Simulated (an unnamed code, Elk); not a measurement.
## Ti: near-edge spectrum at the Ti L2,3 edge

```
Ti
1.0
     2.95000    0.00000    0.00000
    -1.47500    2.55477    0.00000
     0.00000    0.00000    4.68600
Ti
2
Direct
  0.33333 0.66667 0.25000
  0.66667 0.33333 0.75000
```

Atom numbers follow the list: Ti1, Ti2.

The cell is COD entry 9008517, as deposited and not checked against the literature; nothing was relaxed.

Level of theory: Elk 11.2.3 with local patches, DFT, PBE, all-electron APW+lo, Dirac cores, scalar-relativistic bands with second-variational spin-orbit coupling.

Sampling and basis: a Γ-centred 13×13×7 k mesh, Fermi–Dirac smearing of 0.272 eV, R·Kmax = 8 on the mean sphere radius, lmax = 10, no spin polarisation; the unnamed code's LAPW agrees with Elk's plain run of this crystal in finding no gap (where the two part, Elk's levels and gaps are left out); second-variational spin–orbit splittings of p shells run somewhat low.

The Ti 2p shell is put among the bands by a local orbital, and Im ε is summed over dipole transitions between independent particles: no core hole and no many-body shifts, Lorentzian width 0.27 eV, then smoothed by a Gaussian of σ = 0.45 eV. The mean is that of the xx, yy and zz components. Energies count from the threshold (the core level to the lowest empty state), 436 eV on the Kohn–Sham scale; measured edges lie higher. Transitions from the deeper spin–orbit partner start 5.7 eV higher, and overlap the range shown. Heights depend on the basis, and the smearing of the occupations adds weight just under the threshold. Peak positions grow less certain, by 1 to 2 eV, past some 12 eV over an onset, and fine ripples come from the finite k mesh.

Intensity scaled to 100 at the maximum of the mean:

```
E − threshold (eV)  mean  E ∥ x  E ∥ y  E ∥ z
              -1.4     5      5      5      5
              -0.6    15     15     15     16
               0.2    44     42     42     47
               1.1    70     71     71     69
               1.9    69     71     71     66
               2.7    89     89     89     88
               3.5    92     92     92     93
               4.4    46     46     46     45
               5.2    31     31     31     31
               6.0    39     38     38     41
               6.8    45     45     45     45
               7.7    43     43     43     42
               8.5    61     61     61     60
               9.3    63     63     63     63
              10.1    37     37     37     36
              11.0    25     25     25     25
              11.8    21     21     21     22
              12.6    22     21     21     23
              13.4    22     22     22     22
              14.3    23     24     24     23
              15.1    23     23     23     22
              15.9    20     20     20     19
              16.7    16     17     17     16
              17.6    16     16     16     16
```

Problem. List the distinct peaks of the mean spectrum (prominence of 5 units or more within this range), on the full energy grid.

Solution. 3.1 eV (100), 8.9 eV (68).

Wall times with 2 atoms in the input: unnamed code, 16 s, on one thread (processor not recorded). The unnamed code was a development build.
